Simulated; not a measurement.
Structure optimisation: calcium, fcc

Computed with DFT, PBE, plane waves (420 eV) with PAW, scalar-relativistic.

k-point mesh 10×10×10, Fermi-Dirac smearing 0.1 eV, no spin polarisation. Cell and atoms relax.

Starting structure:

```yaml
crystal:
  lattice:
    - [0.0, 2.7942, 2.7942]
    - [2.7942, 0.0, 2.7942]
    - [2.7942, 2.7942, 0.0]
  atoms:
    - { symbol: Ca, position: [0.0, 0.0, 0.0] }
hamiltonian:
  xc: pbe
  pseudopotentials:
    kind: paw
    paw:
      Ca: "pseudopotentials/Ca.paw"
basis:
  ecutwfc: 420
  fft_grid_basis: typed
kpoints:
  mp_grid: { grid: [10, 10, 10], shift: [0, 0, 0] }
magnetization:
  spin_polarized: false
scf:
  occupations: { method: fermi_dirac, width: 0.1 }
relax:
  max_steps: 60
  f_tol: 0.01
  cell: {}
```

Task: The pressure at the start is -0.5 GPa. By how much does the volume change?

Result: From 43.63 to 42.17 Å³ per atom, -3.3 %. The final cell has a = 5.525 Å.

Task: How much energy does the relaxation gain?

Result: 2.5 meV per atom.

Path of the relaxation (the plane waves are chosen anew near the end, which can shift the energy a little):

| step | E − E(final) (meV/atom) | V (Å³/atom) | P (GPa) | max force (eV/Å) |
| --- | --- | --- | --- | --- |
| 0 | 2.50 | 43.632 | -0.55 | 0.000 |
| 1 | 0.81 | 43.019 | -0.32 | 0.000 |
| 2 | -0.06 | 42.173 | 0.01 | 0.000 |
| 3 | 0.00 | 42.173 | 0.01 | 0.000 |

Run time: the PBE relaxation behind this needed 10 s on one thread (processor not recorded). The program was a development build.
